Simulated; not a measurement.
A run of the program:

File input.yaml:

```yaml
crystal:
  lattice:
    - [-2.16576158, 2.16576158, 4.90647987]
    - [2.16576158, -2.16576158, 4.90647987]
    - [2.16576158, 2.16576158, -4.90647987]
  atoms:
    - { symbol: Eu, position: [0.00163299, 0.00163299, 0.0], spin: 8.5 }
    - { symbol: Ge, position: [0.58318451, 0.58318451, 0.0] }
    - { symbol: Ge, position: [0.74737291, 0.24737291, 0.5] }
    - { symbol: Ge, position: [0.24737291, 0.74737291, 0.5] }
    - { symbol: Ni, position: [0.34593768, 0.34593768, 0.0], spin: 2.5 }
hamiltonian:
  xc: pbe
  pseudopotentials: { kind: paw }
magnetization:
  spin_polarized: true
kpoints:
  mp_grid: { grid: [9, 9, 9] }
scf:
  occupations: { method: fermi_dirac, width: 0.05 }
output:
  forces: true
  stress: true
  eigenvalues: true
```

Potentials or basis: built-in PAW.

Run with:

```sh
$ dft run input.yaml --threads 2 --pin off --max-ram 5120MiB --backend cpu --events-out ev --progress --plain --runs-dir out
```

Hardware: 2 threads of Intel(R) Xeon(R) Processor @ 2.70GHz, with other jobs on the host.

Estimate the wall time of this run.

It took 110 s on 2 threads of Intel(R) Xeon(R) Processor @ 2.70GHz, on a shared host, peak memory 0.81 GiB. Counts: scf iterations 16, plane waves 1761, k points 75, bands 53.
